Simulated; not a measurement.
# InP: Mg on an In site

These are results of DFT PBE, scalar-relativistic, plane waves, PAW, not measurements. (420 eV cutoff, 2×2×2 k-mesh, shifted by half a step, Gaussian smearing of 0.02 eV, collinear spin in charge 0 alone)

Host crystal, relaxed:

```
In P
1.0
     0.00000    2.97989    2.97989
     2.97989    0.00000    2.97989
     2.97989    2.97989    0.00000
In P
1 1
Direct
  0.00000 0.00000 0.00000
  0.75000 0.75000 0.75000
```

Supercell of 32 atoms, rows in host cell vectors: 1 1 -3; -3 1 1; 1 1 1. Atoms relax at the host's cell from a start displaced at random by 0.06 Å near the defect, so other minima may exist. The cell is small, so energies carry finite-size errors of tenths of an eV. The host's Kohn–Sham gap is 0.44 eV.

Defect: Mg on an In site, charge -1.

Command:

```bash
dft run input.yaml --threads 4 --pin off --max-ram 8192MiB --backend cpu --events-out ev --progress --plain --runs-dir out
```

The input:

```yaml
crystal:
  lattice:
    - [-5.9597880371, -5.9597880371, 5.9597880371]
    - [5.9597880371, -5.9597880371, -5.9597880371]
    - [5.9597880371, 5.9597880371, 5.9597880371]
  atoms:
    - { symbol: Mg, position: [0.2542457199, 0.0042721106, 0.7541184248] }
    - { symbol: In, position: [-0.0005920542, 0.0007431466, -0.0020549425] }
    - { symbol: In, position: [0.497754023, 0.7497708317, 0.7504113751] }
    - { symbol: In, position: [0.2502445844, 0.7497958669, -0.0020919923] }
    - { symbol: In, position: [0.0028898527, 0.753384288, 0.2520399524] }
    - { symbol: In, position: [0.7502422202, 0.0007010823, 0.2504136831] }
    - { symbol: In, position: [0.4976076422, 0.0007421069, 0.499316224] }
    - { symbol: In, position: [-0.0006528239, 0.2482994023, 0.7503629172] }
    - { symbol: In, position: [0.7501927231, 0.5007246728, 0.7503376685] }
    - { symbol: In, position: [0.5013594593, 0.4991991105, 0.0014770721] }
    - { symbol: In, position: [0.2501850589, 0.5006536365, 0.2503146245] }
    - { symbol: In, position: [0.0027487979, 0.5022792212, 0.5029135576] }
    - { symbol: In, position: [0.7517939103, 0.7531517154, 0.5028079145] }
    - { symbol: In, position: [0.7487495688, 0.2517991334, 0.001445113] }
    - { symbol: In, position: [0.5013188259, 0.2517574086, 0.2487491523] }
    - { symbol: In, position: [0.2502524729, 0.2480869608, 0.4992584571] }
    - { symbol: P, position: [0.2491118285, 0.752917855, 0.7492015006] }
    - { symbol: P, position: [0.0004843714, 0.7509363594, 0.9998260851] }
    - { symbol: P, position: [0.4999162249, 0.4998100332, 0.7503676524] }
    - { symbol: P, position: [0.2503131772, 0.499883015, 1.0001728188] }
    - { symbol: P, position: [0.0008750096, 0.501645077, 0.2512759752] }
    - { symbol: P, position: [0.7511137128, 0.7513298999, 0.2512174889] }
    - { symbol: P, position: [0.4995921529, 0.7510103457, 0.5006300446] }
    - { symbol: P, position: [-0.0012552112, -0.0030418601, 0.7454758518] }
    - { symbol: P, position: [0.749309706, 0.2504333298, 0.7503764094] }
    - { symbol: P, position: [0.499391452, 0.2502171585, 0.9992408606] }
    - { symbol: P, position: [0.2503337418, 0.2505086076, 0.2495256932] }
    - { symbol: P, position: [0.0005453278, 0.2501188335, 0.5005954779] }
    - { symbol: P, position: [0.751059822, 0.5015247638, 0.5009691179] }
    - { symbol: P, position: [0.7494183344, 0.0007843342, 1.000167292] }
    - { symbol: P, position: [0.4999946373, 0.0007660228, 0.24953292] }
    - { symbol: P, position: [0.2517757344, 0.0059408227, 0.507708095] }
  host:
    lattice:
      - [0.0, 2.9798940186, 2.9798940186]
      - [2.9798940186, 0.0, 2.9798940186]
      - [2.9798940186, 2.9798940186, 0.0]
    atoms:
      - { symbol: In, position: [0.0, 0.0, 0.0] }
      - { symbol: P, position: [0.75, 0.75, 0.75] }
total_charge: -1
basis:
  ecutwfc: 420
  xc_grid: 2
kpoints:
  mp_grid: { grid: [2, 2, 2], shift: [0.5, 0.5, 0.5] }
hamiltonian:
  xc: pbe
scf:
  occupations: { method: gaussian, width: 0.02 }
output:
  forces: true
  stress: false
  eigenvalues: true
  charged_corrections:
    defect_position: [0.25, 0.0, 0.75]
    epsilon: [[15.0787, 0.0, 0.0], [0.0, 15.0787, 0.0], [0.0, 0.0, 15.0787]]
  write_density: true
  write_potential: true
  elf: true
  volumetric_format: npy
relax:
  adjacent_minimum: "off"
  f_tol: 0.025
  max_steps: 45
```

From the output:

```
Warning: RAYON_NUM_THREADS=4 ignored (pool sized by the plan → 4); use --threads N
Crystal: 32 atoms, lattice volume = 846.745 Å³
Basis set: ecut = 420 eV, 16487 PW (Γ), exchange–correlation on 144×144×144 points (8 copies of the dense FFT grid, shifted against one another)
Bands: 175, of which v1, the nominal top of the filled ones, is band 143 counted from 1 (142 counted from 0)
Symmetry: 1 space group operations
Space group: P1 (ITA 1), of the structure as read, at distance tolerance 9.5e-5 Å
k-points: 4 of 8 (time reversal used)
relax step   1: F+E_penalty+E_count = -97983.85436591 eV  Δ(F+E_penalty+E_count) = +0.000e0 eV  max|allowed force component| = 3.902e-1 eV/Å  Δτ_max = 0.0000 Å
relax step   2: F+E_penalty+E_count = -97983.87837595 eV  Δ(F+E_penalty+E_count) = -2.401e-2 eV  max|allowed force component| = 1.876e-1 eV/Å  Δτ_max = 0.0754 Å
relax step   3: F+E_penalty+E_count = -97983.88623103 eV  Δ(F+E_penalty+E_count) = -7.855e-3 eV  max|allowed force component| = 3.937e-3 eV/Å  Δτ_max = 0.0254 Å
relax step   4: F+E_penalty+E_count = -97983.88623109 eV  Δ(F+E_penalty+E_count) = -6.062e-8 eV  max|allowed force component| = 3.930e-3 eV/Å  Δτ_max = 0.0000 Å
SCF converged after 3 iterations
Free energy (F): -97983.886231 eV
E sigma→0 (E₀):  -97983.886231 eV
Fermi energy:    6.815148 eV
```

The relaxation gained 0.03 eV in 4 steps. Time: 2.6 min on 4 threads of Intel(R) Xeon(R) Processor @ 2.10GHz (Emerald Rapids), with other jobs on the host, peak memory 2.8 GiB.